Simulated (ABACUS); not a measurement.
Crystal: PbS (Galena).

```xyz
2
Lattice="0.0000 2.9657 2.9657 2.9657 0.0000 2.9657 2.9657 2.9657 0.0000" Properties=species:S:1:pos:R:3 pbc="T T T"
Pb    0.0000    0.0000    0.0000
S     2.9657    2.9657    2.9657
```

Base run:

```yaml
Program: ABACUS 3.10.1
Functional: r2SCAN
Potentials_or_basis: SG15 ONCV 1.2 PBE
Cutoff: 993 eV
Density_cutoff: 3973 eV
Basis: plane waves
k_mesh: 5 × 5 × 5
Occupations: fermi-dirac, width 0.05 eV
Spin: no spin polarisation
```

Its results: pressure 0.0 GPa.

Question: The run is repeated on the same cell with these changes: functional from r2SCAN to TASK. What comes out?

Answer: Pressure 133.7 GPa.

Caveats: the potentials were made for another functional, which shifts forces and pressure; the pressure on the cell as given is tens of GPa (some runs).

Time and hardware: of two timed runs behind this (inputs of 2 atoms), the shorter needed 7.4 s of wall time and the longer 18 s, on 4 MPI ranks of AMD EPYC 7R13 (Zen 3) or AMD EPYC 9R45 (Zen 5). The hosts were shared with other jobs, which can slow a run.
